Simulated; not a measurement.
# AuTe2 (Te2Au-type): a single-point run

Wanted: a converged single-point run for AuTe2 (Te2Au-type), and a check of what comes out. The structure is shown as the input types it.

Program: an electronic-structure code. Level of theory: DFT r2SCAN, scalar-relativistic, plane waves, PAW. These are calculated values, not measurements.

1 further run of the same task is left out (it didn't finish). Runs told in other sessions of the task aren't counted.

**Experimental background.**

Q: Which structure is meant?
A: The monoclinic, distorted CdI$_2$-type structure, space group $C2/m$, is the average structure of calaverite; the real crystal is incommensurately modulated [1, 2].

Q: How long are the Au–Te bonds?
A: In the average structure each Au atom has two short bonds of 2.67 Å and four long ones of 2.98 Å, values that both papers quote from earlier work [1, 2]. A calculation in the small $C2/m$ cell leaves out the modulation, which spreads the local bond lengths about these averages.

Q: What does the specific heat give?
A: A fit to normal-state data on undoped polycrystalline material gives an electronic coefficient $\gamma = 1.10 \pm 0.06$ mJ mol$^{-1}$ K$^{-2}$ and a Debye temperature of $182.2 \pm 0.4$ K [1]. Electron–phonon coupling raises $\gamma$ above the value that follows from a bare band density of states.

Q: Where do the Au 5d states lie?
A: Photoemission (UPS and XPS) from single crystals at room temperature shows structures from about 4.0 to 6.5 eV below the Fermi level [2]. They are assigned to Au 5d bands because they gain weight from UPS to XPS [2]. The two energies mark the limits of a broad feature, not single band energies.

Sources

[1] "Superconductivity Induced by Breaking Te2 Dimers of AuTe2" (2013, arXiv:1305.3335)
[2] "Effect of Pt substitution on the electronic structure of AuTe2" (2014, arXiv:1410.2967)

This is context; the session makes no direct comparison.

## 1. The structure to begin with

It takes space group C2/m (No. 12, monoclinic). The conventional cell has a = 7.251 Å, b = 4.200 Å, c = 5.174 Å, α = 90.00°, β = 90.24°, γ = 90.00°. Te (site symmetry m) is surrounded by 3 Au at 2.80 to 2.87 Å. Au (site symmetry 2/m) has 6 Te at 2.80 to 2.87 Å in its first shell of neighbours.

Cell or atoms stand a little off a more symmetric structure (P-3m1 at a tolerance of 0.3 Å), so results at this geometry aren't those of that ideal crystal.

Coordinates:

```cif
data_structure
_symmetry_space_group_name_H-M 'C2/m'
_symmetry_Int_Tables_number 12
_cell_length_a 7.2513
_cell_length_b 4.2001
_cell_length_c 5.1744
_cell_angle_alpha 90.000
_cell_angle_beta 90.243
_cell_angle_gamma 90.000
_cell_volume 157.59
loop_
_atom_site_label
_atom_site_type_symbol
_atom_site_symmetry_multiplicity
_atom_site_Wyckoff_symbol
_atom_site_fract_x
_atom_site_fract_y
_atom_site_fract_z
_atom_site_occupancy
Te1 Te 4 i 0.67371 0.00000 0.28853 1
Au1 Au 2 a 0.00000 0.00000 0.00000 1
```

## 2. Running it

input.yaml reads:

```yaml
crystal:
  lattice:
    - [3.6256587897, -2.1000456544, 0.0089734186]
    - [3.6256587897, 2.1000456544, 0.0089734186]
    - [0.0091542619, 0.0, 5.1743995036]
  atoms:
    - { symbol: Te, position: [0.6737112218, 0.6737112218, 0.7114731055] }
    - { symbol: Te, position: [0.3262887782, 0.3262887782, 0.2885268945] }
    - { symbol: Au, position: [0.0, 0.0, 0.0] }
basis:
  ecutwfc: "120 eV"
  ecutrho_ratio: 4
kpoints:
  mp_grid: { grid: [10, 10, 8] }
hamiltonian:
  xc: r2scan
scf:
  occupations: { method: gaussian, width: 0.05 }
  max_iter: 75
output:
  forces: true
  stress: true
```

Launch:

```bash
$ dft run input.yaml --threads 4 --pin off --max-ram 7168MiB --backend cpu --events-out ev --progress --plain --runs-dir out
```

What happens when this is run?

The program finished normally, with warnings (cutoff below recommended). It gives a largest force of 3.4 eV/Å, which is large; a structure far from rest gives such values too, whatever the setting.

The suspect setting: basis.ecutwfc is 120 eV. The basis cutoff is far too low: the plane waves can't represent the orbitals near the cores. The potentials' recommended cutoff is 500 eV.

To check: set basis.ecutwfc to 500.

Run time: one of the runs behind this, the r2SCAN single point (3 atoms in its input), took 2.1 min of wall time on 4 threads of Arm Neoverse N1, with a peak memory of 1.8 GiB. The host was shared, and the program was a development build.
